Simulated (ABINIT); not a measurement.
# NbCo2 (Fd-3m) in ABINIT: single point with PBE

Aim: the single point of NbCo2 with PBE.

All numbers are computed with ABINIT 10.8.3 (patched build); they aren't measurements. Logs are shortened: lines on timing, memory, paths and dates and some standing lists are left out, and cuts for length are marked. The log counts tension as positive stress, the text compression.

## 1. Starting point

The structure is cubic, space group Fd-3m (No. 227). Conventional cell: a = 6.774 Å, b = 6.774 Å, c = 6.774 Å, α = 90.00°, β = 90.00°, γ = 90.00°. Around Nb (site symmetry -43m) lie 12 Co at 2.81 Å and 4 Nb at 2.93 Å. Co (site symmetry -3m) is surrounded by 6 Co at 2.39 Å.

## 2. Single point, PBE, collinear spin, ferromagnetic start

run.abi

```
# Pseudopotentials
pp_dirpath "./"
pseudos "Nb.GGA_PBE-JTH.xml, Co.GGA_PBE-JTH.xml"

# Structure
acell 9.0516772776 9.0516772776 9.0516772776
rprim
     0.0000000000     0.7071067812     0.7071067812
     0.7071067812     0.0000000000     0.7071067812
     0.7071067812     0.7071067812     0.0000000000
ntypat 2
znucl 41 27
natom 6
typat 1 1 2 2 2 2
xred
     0.7500000000     0.7500000000     0.7500000000
     0.5000000000     0.5000000000     0.5000000000
     0.1250000000     0.6250000000     0.1250000000
     0.1250000000     0.1250000000     0.6250000000
     0.6250000000     0.1250000000     0.1250000000
     0.1250000000     0.1250000000     0.1250000000

# Plane-wave basis
ecut 26.0
pawecutdg 48.0
pawxcdev 0

# k points
kptopt 1
ngkpt 7 7 7
nshiftk 1
shiftk 0.0 0.0 0.0

# Exchange and correlation
ixc 11

# Bands and occupations
nband 59
occopt 3
tsmear 0.05 eV

# Spin
nsppol 2
spinat
     0.0000000000     0.0000000000     0.0000000000
     0.0000000000     0.0000000000     0.0000000000
     0.0000000000     0.0000000000     5.0000000000
     0.0000000000     0.0000000000     5.0000000000
     0.0000000000     0.0000000000     5.0000000000
     0.0000000000     0.0000000000     5.0000000000

# SCF cycle
nstep 100
tolvrs 1.0e-9

# Output
iomode 3
prtwf 0
prteig 0
prtebands 0
enunit 2
prtden 1
prtvha 1
prtvclmb 1
prtpot 1
```

Potentials or basis: JTH PAW PBE v2.0.

Launch:

```bash
> mpirun --bind-to none -np 4 abinit run.abi > log 2>&1
```

run.abo:

```text
.Version 10.8.3 of ABINIT
 Symmetries : space group Fd -3 m (#227); Bravais cF (face-center cubic)
================================================================================
 Values of the parameters that define the memory need of the present run
     intxc =       0    ionmov =       0      iscf =      17    lmnmax =      18
     lnmax =       6     mgfft =      45  mpssoang =       3    mqgrid =    3001
     natom =       6  nloc_mem =       2    nspden =       2   nspinor =       1
    nsppol =       2      nsym =      48    n1xccc =       1    ntypat =       2
    occopt =       3   xclevel =       2
       mpw =        3347          nfft =       91125          nkpt =          20
Pmy_natom=         2
 PAW method is used; the additional fine FFT grid is defined by:
   mgfftf=        60    nfftf =    216000
================================================================================
================================================================================

--------------------------------------------------------------------------------
------------- Echo of variables that govern the present computation ------------
--------------------------------------------------------------------------------
 -outvars: echo values of preprocessed input variables --------
            acell      9.0516772776E+00  9.0516772776E+00  9.0516772776E+00 Bohr
              amu      9.29063800E+01  5.89332000E+01
             ecut      2.60000000E+01 Hartree
           enunit           2
              ixc          11
         kptrlatt        7    0    0      0    7    0      0    0    7
          kptrlen      6.33617409E+01
            natom           6
            nband          59
            ngfft          45      45      45
          ngfftdg          60      60      60
             nkpt          20
           nspden           2
           nsppol           2
            nstep         100
             nsym          48
           ntypat           2
           occopt           3
        pawecutdg      4.80000000E+01 Hartree
         pawxcdev           0
        prtebands           0
           prteig           0
           prtpot           1
         prtvclmb           1
           prtvha           1
            prtwf           0
            rprim      0.0000000000E+00  7.0710678120E-01  7.0710678120E-01
                       7.0710678120E-01  0.0000000000E+00  7.0710678120E-01
                       7.0710678120E-01  7.0710678120E-01  0.0000000000E+00
          spgroup         227
           spinat      0.0000000000E+00  0.0000000000E+00  0.0000000000E+00
                       0.0000000000E+00  0.0000000000E+00  0.0000000000E+00
                       0.0000000000E+00  0.0000000000E+00  5.0000000000E+00
                       0.0000000000E+00  0.0000000000E+00  5.0000000000E+00
                       0.0000000000E+00  0.0000000000E+00  5.0000000000E+00
                       0.0000000000E+00  0.0000000000E+00  5.0000000000E+00
           tolvrs      1.00000000E-09
           tsmear      1.83746611E-03 Hartree
            typat      1  1  2  2  2  2
           useylm           1
           xangst      5.0804999966E+00  5.0804999966E+00  5.0804999966E+00
                       3.3869999978E+00  3.3869999978E+00  3.3869999978E+00
                       2.5402499983E+00  8.4674999944E-01  2.5402499983E+00
                       2.5402499983E+00  2.5402499983E+00  8.4674999944E-01
                       8.4674999944E-01  2.5402499983E+00  2.5402499983E+00
                       8.4674999944E-01  8.4674999944E-01  8.4674999944E-01
            xcart      9.6007535763E+00  9.6007535763E+00  9.6007535763E+00
                       6.4005023842E+00  6.4005023842E+00  6.4005023842E+00
                       4.8003767882E+00  1.6001255961E+00  4.8003767882E+00
                       4.8003767882E+00  4.8003767882E+00  1.6001255961E+00
                       1.6001255961E+00  4.8003767882E+00  4.8003767882E+00
                       1.6001255961E+00  1.6001255961E+00  1.6001255961E+00
             xred      7.5000000000E-01  7.5000000000E-01  7.5000000000E-01
                       5.0000000000E-01  5.0000000000E-01  5.0000000000E-01
                       1.2500000000E-01  6.2500000000E-01  1.2500000000E-01
                       1.2500000000E-01  1.2500000000E-01  6.2500000000E-01
                       6.2500000000E-01  1.2500000000E-01  1.2500000000E-01
                       1.2500000000E-01  1.2500000000E-01  1.2500000000E-01
            znucl       41.00000   27.00000

================================================================================

 chkinp: Checking input parameters for consistency.
[... 216 lines left out ...]
   1.00000    1.00000    1.00000    1.00000    1.00000    1.00000    1.00000    1.00000
   1.00000    1.00000    1.00000    1.00000    1.00000    1.00000    1.00000    0.00002
   0.00002    0.00002    0.00000    0.00000    0.00000    0.00000    0.00000    0.00000
   0.00000    0.00000    0.00000
 prteigrs : prtvol=0 or 1, do not print more k-points.

 Eigenvalues (hartree) for nkpt=  20  k points, SPIN DOWN:
 kpt#   1, nband= 59, wtk=  0.00292, kpt=  0.0000  0.0000  0.0000 (reduced coord)
  -2.94772   -2.94552   -2.94552   -2.94552   -1.60907   -1.60053   -1.60053   -1.60053
  -1.59756   -1.59756   -1.59252   -1.59252   -1.59252   -1.59242   -1.59242   -1.59242
  -1.48720   -1.48146   -0.61187   -0.61187   -0.61187   -0.59805   -0.59805   -0.59805
   0.24053    0.37656    0.38947    0.38947    0.38947    0.43448    0.43448    0.43448
   0.44103    0.44103    0.45133    0.45133    0.49710    0.49710    0.49710    0.50630
   0.50630    0.50630    0.51623    0.51623    0.52085    0.52085    0.52085    0.56743
   0.56743    0.56743    0.56984    0.56984    0.56984    0.57903    0.65710    0.65710
   0.80972    0.80972    0.80984
      occupation numbers for kpt#   1
   1.00000    1.00000    1.00000    1.00000    1.00000    1.00000    1.00000    1.00000
   1.00000    1.00000    1.00000    1.00000    1.00000    1.00000    1.00000    1.00000
   1.00000    1.00000    1.00000    1.00000    1.00000    1.00000    1.00000    1.00000
   1.00000    1.00000    1.00000    1.00000    1.00000    1.00000    1.00000    1.00000
   1.00000    1.00000    1.00000    1.00000    1.00000    1.00000    1.00000    1.00000
   1.00000    1.00000    0.99999    0.99999    0.99991    0.99991    0.99991    0.00000
   0.00000    0.00000    0.00000    0.00000    0.00000    0.00000    0.00000    0.00000
   0.00000    0.00000    0.00000
 prteigrs : prtvol=0 or 1, do not print more k-points.

 Fermi (or HOMO) energy (eV) =  14.63792   Average Vxc (eV)= -12.78175
 Eigenvalues (   eV  ) for nkpt=  20  k points, SPIN UP:
 kpt#   1, nband= 59, wtk=  0.00292, kpt=  0.0000  0.0000  0.0000 (reduced coord)
 -80.55281  -80.49343  -80.49343  -80.49343  -44.13564  -43.88816  -43.88816  -43.88816
 -43.79234  -43.79234  -43.67538  -43.67538  -43.67538  -43.65424  -43.65424  -43.65424
 -40.44669  -40.29069  -16.62458  -16.62458  -16.62458  -16.24833  -16.24833  -16.24833
   6.53364   10.01221   10.47233   10.47233   10.47233   11.60491   11.60491   11.60491
  11.79901   11.79901   12.30410   12.30410   13.51244   13.51244   13.51244   13.54397
  13.54397   13.54397   13.75768   13.75768   13.85975   13.85975   13.85975   15.17231
  15.17231   15.17231   15.33730   15.33730   15.33730   15.73766   17.86615   17.86615
  22.03568   22.03568   22.04577
 prteigrs : prtvol=0 or 1, do not print more k-points.

 Eigenvalues (   eV  ) for nkpt=  20  k points, SPIN DOWN:
 kpt#   1, nband= 59, wtk=  0.00292, kpt=  0.0000  0.0000  0.0000 (reduced coord)
 -80.21165  -80.15167  -80.15167  -80.15167  -43.78497  -43.55271  -43.55271  -43.55271
 -43.47178  -43.47178  -43.33480  -43.33480  -43.33480  -43.33198  -43.33198  -43.33198
 -40.46876  -40.31270  -16.64987  -16.64987  -16.64987  -16.27375  -16.27375  -16.27375
   6.54524   10.24661   10.59811   10.59811   10.59811   11.82289   11.82289   11.82289
  12.00114   12.00114   12.28143   12.28143   13.52676   13.52676   13.52676   13.77708
  13.77708   13.77708   14.04725   14.04725   14.17306   14.17306   14.17306   15.44051
  15.44051   15.44051   15.50618   15.50618   15.50618   15.75630   17.88066   17.88066
  22.03360   22.03360   22.03676
 prteigrs : prtvol=0 or 1, do not print more k-points.

--- !EnergyTerms
iteration_state     : {dtset: 1, }
comment             : Components of total free energy in Hartree
kinetic             :  7.34192140544269E+01
hartree             :  1.80860642082103E+02
xc                  : -2.58995237531273E+01
Ewald energy        : -4.72212897725494E+02
psp_core            :  1.64552505283988E+01
local_psp           : -6.04193551113449E+02
PAW spherical_terms :  1.30842486270291E+02
internal            : -7.00728379656851E+02
'-kT*entropy'       : -2.98876811112376E-03
total_energy        : -7.00731368424962E+02
total_energy_eV     : -1.90678719208864E+04
...

--- !EnergyTermsDC
iteration_state     : {dtset: 1, }
comment             : '"Double-counting" decomposition of free energy'
band_energy         : -5.45253038521148E+01
Ewald energy        : -4.72212897725494E+02
psp_core            :  1.64552505283988E+01
xc_dc               : -1.74666552762684E+02
PAW spherical_terms : -1.57788841320690E+01
internal            : -7.00728387943963E+02
'-kT*entropy'       : -2.98876811112376E-03
total_energy_dc     : -7.00731376712074E+02
total_energy_dc_eV  : -1.90678721463903E+04
...

--- !EnergyTermsWithPAWCore
iteration_state     : {dtset: 1, }
comment             : 'Components of total free energy, including PAW core contributions'
Total energy        : -1.32138057392951E+04
Total energy DC     : -1.32138057475822E+04
Total energy (eV)   : -3.59565971751320E+05
Total energy DC (eV): -3.59565971976824E+05
...

 Cartesian components of stress tensor (hartree/bohr^3)
  sigma(1 1)=  1.45190856E-04  sigma(3 2)=  0.00000000E+00
  sigma(2 2)=  1.45190856E-04  sigma(3 1)=  0.00000000E+00
  sigma(3 3)=  1.45190856E-04  sigma(2 1)=  0.00000000E+00

-Cartesian components of stress tensor (GPa)         [Pressure= -4.2717E+00 GPa]
- sigma(1 1)=  4.27166245E+00  sigma(3 2)=  0.00000000E+00
- sigma(2 2)=  4.27166245E+00  sigma(3 1)=  0.00000000E+00
- sigma(3 3)=  4.27166245E+00  sigma(2 1)=  0.00000000E+00

== END DATASET(S) ==============================================================
================================================================================

 -outvars: echo values of variables after computation  --------
            acell      9.0516772776E+00  9.0516772776E+00  9.0516772776E+00 Bohr
           etotal     -7.0073137671E+02
            fcart      3.9713837859E-31  2.7388853696E-32 -4.5191608598E-31
                      -1.7802754902E-31  2.7388853696E-32  1.2324984163E-31
                      -1.3694426848E-32 -1.3694426848E-31  2.8758296381E-31
                      -9.5860987936E-32  1.0955541478E-31  4.1083280544E-32
                      -1.3694426848E-32 -1.3694426848E-31 -4.1083280544E-32
                      -9.5860987936E-32  1.0955541478E-31  4.1083280544E-32
            rprim      0.0000000000E+00  7.0710678120E-01  7.0710678120E-01
                       7.0710678120E-01  0.0000000000E+00  7.0710678120E-01
                       7.0710678120E-01  7.0710678120E-01  0.0000000000E+00
           strten      1.4519085574E-04  1.4519085574E-04  1.4519085574E-04
                       0.0000000000E+00  0.0000000000E+00  0.0000000000E+00
           xangst      5.0804999966E+00  5.0804999966E+00  5.0804999966E+00
                       3.3869999978E+00  3.3869999978E+00  3.3869999978E+00
                       2.5402499983E+00  8.4674999944E-01  2.5402499983E+00
                       2.5402499983E+00  2.5402499983E+00  8.4674999944E-01
                       8.4674999944E-01  2.5402499983E+00  2.5402499983E+00
                       8.4674999944E-01  8.4674999944E-01  8.4674999944E-01
             xred      7.5000000000E-01  7.5000000000E-01  7.5000000000E-01
                       5.0000000000E-01  5.0000000000E-01  5.0000000000E-01
                       1.2500000000E-01  6.2500000000E-01  1.2500000000E-01
                       1.2500000000E-01  1.2500000000E-01  6.2500000000E-01
                       6.2500000000E-01  1.2500000000E-01  1.2500000000E-01
                       1.2500000000E-01  1.2500000000E-01  1.2500000000E-01
 Calculation completed.
```

Wall time 4.5 min (4 MPI ranks of Arm Neoverse V2, shared host); peak memory 1 GiB.

What came out:

| Property | Result |
| --- | --- |
| Free energy | -19067.8721 eV |
| Pressure | -4.3 GPa |
| Band gap on the k mesh | none (metal or under the smearing width) |
| Net moment | 1.04 μB per cell |
| Site moments | Nb -0.03; Co +0.29 μB |
| Valence electrons inside the program's atomic spheres | Nb 10.05; Co 15.62 |

Levels at points of the mesh, in eV from the Fermi level:
Spin up:
```tsv
k point	band 45	band 46	band 47	band 48	band 49	band 50	band 51	band 52
(0.00, 0.00, 0.00)	-0.78	-0.78	-0.78	0.53	0.53	0.53	0.70	0.70
```
Spin down:
| k point | band 44 | band 45 | band 46 | band 47 | band 48 | band 49 | band 50 | band 51 |
| --- | --- | --- | --- | --- | --- | --- | --- | --- |
| (0.00, 0.00, 0.00) | -0.59 | -0.46 | -0.46 | -0.46 | 0.80 | 0.80 | 0.80 | 0.87 |

Caveat: the moment fell far below its start of 5 μB, so a state of higher moment may lie lower in energy.
